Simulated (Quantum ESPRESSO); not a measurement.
# LaN (P4/nmm) in Quantum ESPRESSO: a series of runs, part 2 of 2

Quantum ESPRESSO 7.5. The steps go on from the part before.

### Step 3. Dielectric tensor, LDA

File pw.in:

```
&CONTROL
  calculation = 'scf'
  prefix = 'pwscf'
  outdir = './tmp'
  pseudo_dir = './pseudo'
  tprnfor = .true.
  tstress = .true.
  disk_io = 'low'
/
&SYSTEM
  ibrav = 0
  celldm(1) = 8
  nat = 4
  ntyp = 2
  ecutwfc = 45
  ecutrho = 360
  nbnd = 24
  occupations = 'smearing'
  smearing = 'fd'
  degauss = 0.00367493
/
&ELECTRONS
  conv_thr = 8d-10
  electron_maxstep = 120
  mixing_beta = 0.5
/
ATOMIC_SPECIES
La   138.9055 la_lda_v1.uspp.F.UPF
N     14.0070 n_lda_v1.2.uspp.F.UPF
CELL_PARAMETERS alat
  1.0531644475940   0.0000000000000   0.0000000000000
  0.0000000000000   1.0531644475940   0.0000000000000
  0.0000000000000   0.0000000000000   0.8872521630302
ATOMIC_POSITIONS crystal
La     0.0000000000    0.5000000000    0.7385100000
La     0.5000000000    0.0000000000    0.2614900000
N      0.0000000000    0.0000000000    0.0000000000
N      0.5000000000    0.5000000000    0.0000000000
K_POINTS automatic
8 8 10 1 1 1
```

File gamma.in:

```
&CONTROL
  calculation = 'bands'
  prefix = 'pwscf'
  outdir = './tmp'
  pseudo_dir = './pseudo'
  disk_io = 'low'
  verbosity = 'high'
/
&SYSTEM
  ibrav = 0
  celldm(1) = 8
  nat = 4
  ntyp = 2
  ecutwfc = 45
  ecutrho = 360
  nbnd = 24
  occupations = 'smearing'
  smearing = 'fd'
  degauss = 0.00367493
/
&ELECTRONS
  conv_thr = 1d-08
  electron_maxstep = 120
  mixing_beta = 0.5
  diago_full_acc = .true.
  startingwfc = 'random'
/
ATOMIC_SPECIES
La   138.9055 la_lda_v1.uspp.F.UPF
N     14.0070 n_lda_v1.2.uspp.F.UPF
CELL_PARAMETERS alat
  1.0531644475940   0.0000000000000   0.0000000000000
  0.0000000000000   1.0531644475940   0.0000000000000
  0.0000000000000   0.0000000000000   0.8872521630302
ATOMIC_POSITIONS crystal
La     0.0000000000    0.5000000000    0.7385100000
La     0.5000000000    0.0000000000    0.2614900000
N      0.0000000000    0.0000000000    0.0000000000
N      0.5000000000    0.5000000000    0.0000000000
K_POINTS crystal
1
0.0 0.0 0.0 1
```

File scf2.in:

```
&CONTROL
  calculation = 'scf'
  prefix = 'pwscf'
  outdir = './tmp'
  pseudo_dir = './pseudo'
  tprnfor = .true.
  tstress = .true.
  disk_io = 'low'
/
&SYSTEM
  ibrav = 0
  celldm(1) = 8
  nat = 4
  ntyp = 2
  ecutwfc = 45
  ecutrho = 360
  nbnd = 24
  occupations = 'fixed'
/
&ELECTRONS
  conv_thr = 1d-13
  electron_maxstep = 120
  mixing_beta = 0.5
  startingpot = 'file'
/
ATOMIC_SPECIES
La   138.9055 la_lda_v1.uspp.F.UPF
N     14.0070 n_lda_v1.2.uspp.F.UPF
CELL_PARAMETERS alat
  1.0531644475940   0.0000000000000   0.0000000000000
  0.0000000000000   1.0531644475940   0.0000000000000
  0.0000000000000   0.0000000000000   0.8872521630302
ATOMIC_POSITIONS crystal
La     0.0000000000    0.5000000000    0.7385100000
La     0.5000000000    0.0000000000    0.2614900000
N      0.0000000000    0.0000000000    0.0000000000
N      0.5000000000    0.5000000000    0.0000000000
K_POINTS automatic
8 8 10 1 1 1
```

File ph.in:

```
dielectric of LaN
&INPUTPH
  prefix = 'pwscf'
  outdir = './tmp'
  tr2_ph = 1d-18
  fildyn = 'dyn'
  niter_ph = 90
  alpha_mix(1) = 0.7
  epsil = .true.
  trans = .false.
  zeu = .true.
/
0.0000000000 0.0000000000 0.0000000000
```

Potentials or basis: GBRV 1.5 LDA.

On the command line:

```sh
> OMP_NUM_THREADS=1 pw.x -in pw.in > pw.out
> OMP_NUM_THREADS=1 pw.x -in gamma.in > gamma.out
> OMP_NUM_THREADS=1 pw.x -in scf2.in > scf2.out
> OMP_NUM_THREADS=1 ph.x -in ph.in > ph.out
```

pw.out:

```text
This program is part of the open-source Quantum ESPRESSO suite
     for quantum simulation of materials; please cite
[... 9 lines left out ...]
     --------------------
     sticks:   dense  smooth     PW     G-vecs:    dense   smooth      PW
     Sum        2025    1005    293                58099    20515    3349

     Using Slab Decomposition

     bravais-lattice index     =            0
     lattice parameter (alat)  =       8.0000  a.u.
     unit-cell volume          =     503.8594 (a.u.)^3
     number of atoms/cell      =            4
     number of atomic types    =            2
     number of electrons       =        32.00
     number of Kohn-Sham states=           24
     kinetic-energy cutoff     =      45.0000  Ry
     charge density cutoff     =     360.0000  Ry
     scf convergence threshold =      8.0E-10
     mixing beta               =       0.5000
     number of iterations used =            8  plain     mixing
     Exchange-correlation= SLA  PZ   NOGX NOGC
                           (   1   1   0   0   0   0   0)

     celldm(1)=   8.000000  celldm(2)=   0.000000  celldm(3)=   0.000000
     celldm(4)=   0.000000  celldm(5)=   0.000000  celldm(6)=   0.000000

     crystal axes: (cart. coord. in units of alat)
               a(1) = (   1.053164   0.000000   0.000000 )
               a(2) = (   0.000000   1.053164   0.000000 )
               a(3) = (   0.000000   0.000000   0.887252 )

     reciprocal axes: (cart. coord. in units 2 pi/alat)
               b(1) = (  0.949519  0.000000  0.000000 )
               b(2) = (  0.000000  0.949519  0.000000 )
               b(3) = (  0.000000  0.000000  1.127075 )

     PseudoPot. # 1 for La read from file:
[... 106 lines left out ...]

     Self-consistent Calculation

     iteration #  1     ecut=    45.00 Ry     beta= 0.50
     Davidson diagonalization with overlap
     ethr =  1.00E-02,  avg # of iterations =  2.0

     negative rho (up, down):  1.589E-01 0.000E+00
[... 125 lines left out ...]
     iteration # 14     ecut=    45.00 Ry     beta= 0.50
     Davidson diagonalization with overlap
     ethr =  9.92E-11,  avg # of iterations =  4.0

     negative rho (up, down):  1.089E-01 0.000E+00

     End of self-consistent calculation

          k = 0.0593 0.0593 0.0564 (  2570 PWs)   bands (ev):

   -19.6969 -19.3186  -3.9865  -3.8819  -3.7590  -2.8449  -2.7163  -2.6448
    -0.2130   0.5449   8.8571  10.3567  10.4594  10.5327  11.1804  11.4766
    13.4127  13.5316  14.4122  14.7818  15.0557  15.1986  15.3000  15.3286
[... 291 lines left out ...]
   -19.4155 -19.4130  -4.5034  -4.4098  -3.8729  -3.6938  -3.4238  -3.3341
     1.9729   1.9852   9.6601  10.0050  10.0416  10.4342  10.6841  10.8954
    14.4316  14.4937  14.4994  14.7396  15.3624  15.3798  15.4126  15.4216

     the Fermi energy is    12.5492 ev

!    total energy              =    -245.10582158 Ry
     estimated scf accuracy    <          1.7E-10 Ry
     smearing contrib. (-TS)   =      -0.00000000 Ry
     internal energy E=F+TS    =    -245.10582158 Ry

     The total energy is F=E-TS. E is the sum of the following terms:
     one-electron contribution =      -2.42344682 Ry
     hartree contribution      =      20.88678677 Ry
     xc contribution           =    -108.64777719 Ry
     ewald contribution        =    -154.92138435 Ry

     convergence has been achieved in  14 iterations

     negative rho (up, down):  1.089E-01 0.000E+00

     Forces acting on atoms (cartesian axes, Ry/au):

     atom    1 type  1   force =     0.00000000    0.00000000    0.00862638
     atom    2 type  1   force =     0.00000000    0.00000000   -0.00862638
     atom    3 type  2   force =     0.00000000    0.00000000    0.00000000
     atom    4 type  2   force =     0.00000000    0.00000000    0.00000000

     Total force =     0.012200     Total SCF correction =     0.000008

     Computing stress (Cartesian axis) and pressure

     negative rho (up, down):  1.089E-01 0.000E+00
          total   stress  (Ry/bohr**3)                   (kbar)     P=      -62.70
  -0.00046543   0.00000000   0.00000000          -68.47        0.00        0.00
   0.00000000  -0.00046543   0.00000000            0.00      -68.47        0.00
   0.00000000   0.00000000  -0.00034785            0.00        0.00      -51.17

=------------------------------------------------------------------------------=
   JOB DONE.
=------------------------------------------------------------------------------=
```

gamma.out:

```text
This program is part of the open-source Quantum ESPRESSO suite
     for quantum simulation of materials; please cite
         "P. Giannozzi et al., J. Phys.:Condens. Matter 21 395502 (2009);
         "P. Giannozzi et al., J. Phys.:Condens. Matter 29 465901 (2017);
         "P. Giannozzi et al., J. Chem. Phys. 152 154105 (2020);
[... 282 lines left out ...]
    -0.3298   0.4051   8.7831  10.4976  10.4976  10.5740  11.4326  11.4326
    13.2977  13.3279  14.3204  15.0805  15.1884  15.1884  15.2642  15.3039

=------------------------------------------------------------------------------=
   JOB DONE.
=------------------------------------------------------------------------------=
```

What came out:

* Free energy: -3334.8346 eV
* Pressure: -6.3 GPa
* Largest force: 0.222 eV/Å
* Electronic dielectric tensor (diagonal): 10.76, 10.76, 7.54
* Born charges (mean of the diagonal): La +4.01; N -4.01 e

Forces on the atoms (eV/Å):
```
La   0.000  0.000  0.222
La   0.000  0.000 -0.222
N    0.000  0.000  0.000
N    0.000  0.000  0.000
```

Levels at points of the mesh, in eV from the valence-band top:
```tsv
k point	band 12	band 13	band 14	band 15	band 16	band 17	band 18	band 19	band 20	band 21
(0.06, 0.06, 0.05)	-1.34	-1.24	-1.17	-0.52	-0.22	1.71	1.83	2.71	3.08	3.36
```

Electronic dielectric tensor:
```
10.76  0.00  0.00
 0.00 10.76  0.00
 0.00  0.00  7.54
```

Born effective charge tensors (e):
atom 1, La
```
4.73 0.00 0.00
0.00 4.73 0.00
0.00 0.00 2.56
```
atom 2, La
```
4.73 0.00 0.00
0.00 4.73 0.00
0.00 0.00 2.56
```
atom 3, N
```
-4.73  0.00  0.00
 0.00 -4.73  0.00
 0.00  0.00 -2.56
```
atom 4, N
```
-4.73  0.00  0.00
 0.00 -4.73  0.00
 0.00  0.00 -2.56
```

Caveat: the cell is more than 3 GPa from zero pressure, which shifts response properties. The run has no spin-orbit coupling, so splittings on La are missing.
